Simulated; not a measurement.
ZrSeS:

```
Zr Se S
1.0
     3.75002    0.00000    0.00000
    -1.87501    3.24762    0.00000
     0.00000    0.00000    6.23482
Zr Se S
1 1 1
Cartesian
  0.0000 0.0000 0.0780
  1.8750 1.0825 4.6972
  0.0000 2.1651 1.4596
```

The cell comes from a database or a generator and needn't be the stable form of this composition.

Base run:

* Program: an electronic-structure code
* Functional: LDA
* Potentials or basis: built-in PAW
* Cutoff: 420 eV (not typed: the program's choice for these potentials)
* k mesh: 8 × 8 × 5
* Occupations: fermi-dirac, width 0.05 eV
* Spin: no spin polarisation

Its results: band gap on the k mesh 0.61 eV, indirect (least direct gap 1.17 eV); pressure -4.4 GPa; largest force 0.332 eV/Å.

**Question.** The run is repeated on the same cell with these changes: functional from LDA to r2SCAN; cutoff from 420 eV (not typed: the program's choice for these potentials) to 500 eV (not typed: the program's choice for these potentials). What comes out?

**Answer.** Band gap on the k mesh 1.02 eV, indirect (least direct gap 1.58 eV); pressure 0.0 GPa; largest force 0.022 eV/Å.

r2SCAN gives the wider gap, since meta-GGAs in the generalised Kohn-Sham scheme recover part of the derivative discontinuity.

Caveats: the PAW data sets come from PBE, with cores solved anew for the run's functional, which leaves a small shift of forces and pressure.

Wall times with 3 atoms in the input: LDA band structure, 15 s on one thread of Intel Xeon at 2.3 GHz; r2SCAN band structure, 19 s on 2 threads of Arm Neoverse V2. Launch command of the longer: `dft run input.yaml --threads 2 --pin off --max-ram 5632MiB --backend cpu --events-out ev --progress --plain --runs-dir out`. The times give a sense of scale, and aren't a controlled comparison. The hosts were shared, and the program was a development build.
